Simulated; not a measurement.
# Ga2O3: the effect of functional

Crystal: Ga2O3.

```
Ga O
1.0
     6.10700   -1.51855    0.00000
     6.10700    1.51855    0.00000
    -1.38599    0.00000    5.63001
Ga O
4 6
Cartesian
  3.2184 0.0000 3.8621
  7.6096 0.0000 1.7679
  10.8240 0.0000 1.1564
  0.0041 0.0000 4.4736
  5.1267 0.0000 4.1853
  5.7013 0.0000 1.4447
  9.4919 0.0000 2.4592
  1.3361 0.0000 3.1708
  8.9710 0.0000 5.0118
  1.8570 0.0000 0.6182
```

Alike in all runs:

```yaml
Program: an electronic-structure code
Task: band structure
Potentials_or_basis: all-electron LAPW, scalar-relativistic
Cutoff: 465 eV (chosen from the basis error)
Basis_error_allowed: 0.002 eV/atom
k_mesh: 9 × 9 × 5
Occupations: fermi-dirac, width 0.05 eV
Spin: no spin polarisation
```

| functional | gap on the mesh (eV) | pressure (GPa) | largest force (eV/Å) |
| --- | --- | --- | --- |
| LDA | 2.33 | -3.7 | 0.07 |
| PBEsol | ? | ? | ? |
| r2SCAN | 3.10 | 1.3 | 0.11 |

Task: What does the run with functional PBEsol give?

Result: gap on the mesh 2.35 eV; pressure 2.5 GPa; largest force 0.12 eV/Å.

Runs at the PBE level aren't shown here.

Wall-clock times with 10 atoms in the input: LDA band structure, 50 s; PBEsol band structure, 53 s; r2SCAN band structure, 54 s. They ran on 8 threads of Intel Xeon Platinum 8488C (Sapphire Rapids). The times give a sense of scale, and aren't a controlled comparison. The hosts were shared with other jobs. The program was a development build.
